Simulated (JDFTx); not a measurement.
LiO:

```
O Li
1.0
     2.67161    0.00000    0.00000
     0.00000    2.67161    0.00000
     0.00000    0.00000    2.13188
O Li
1 1
Direct
  0.50000 0.50000 0.50000
  0.00000 0.00000 0.00000
```

The cell comes from a database or a generator and needn't be the stable form of this composition.

| Item | Value |
| --- | --- |
| Program | JDFTx 1.7.0 (patched build) |
| Task | single point |
| Functional | PBEsol |
| Potentials or basis | PseudoDojo-SR-PBEsol-0.4.1-standard with smoothed tails |
| Cutoff | 1143 eV |
| Density cutoff | 9143 eV |
| k mesh | 10 × 10 × 12 |
| Occupations | fermi-dirac, width 0.05 eV |
| Spin | no spin polarisation |

On this cell: pressure -5.8 GPa; largest force under 0.003 eV/Å; band gap on the k mesh none (metal or under the smearing width).

The same run follows on a disturbed copy (atoms moved at random, drawn with an rms of 0.05 Å):

```
O Li
1.0
     2.67161    0.00000    0.00000
     0.00000    2.67161    0.00000
     0.00000    0.00000    2.13188
O Li
1 1
Cartesian
  1.3427 1.3011 1.0536
  0.0386 0.0438 -0.0383
```

Question: What does the disturbed cell give?

Answer: The energy (extrapolated to zero smearing) moves by +2.7 meV/atom; pressure -5.4 GPa; largest force 0.123 eV/Å; band gap on the k mesh none (metal or under the smearing width).

Forces on the atoms (eV/Å):
```
O    0.047  0.110 -0.026
Li  -0.047 -0.110  0.026
```

Stress tensor (GPa, compression positive):
```
-3.58  0.30 -0.06
 0.30 -3.74 -0.14
-0.06 -0.14 -9.01
```

Caveats: an odd number of electrons without spin polarisation forces a metal; a magnetic or distorted state may lie lower.

Run times: of two timed runs behind this (PBEsol single point; inputs of 2 atoms), the shorter took 40 s of wall time and the longer 2.1 min, on one thread of Intel Xeon 6975P-C (Granite Rapids). Launch command: `jdftx -c 1 -i LiO.in -o LiO.out`. The hosts were shared, so the times are rough.
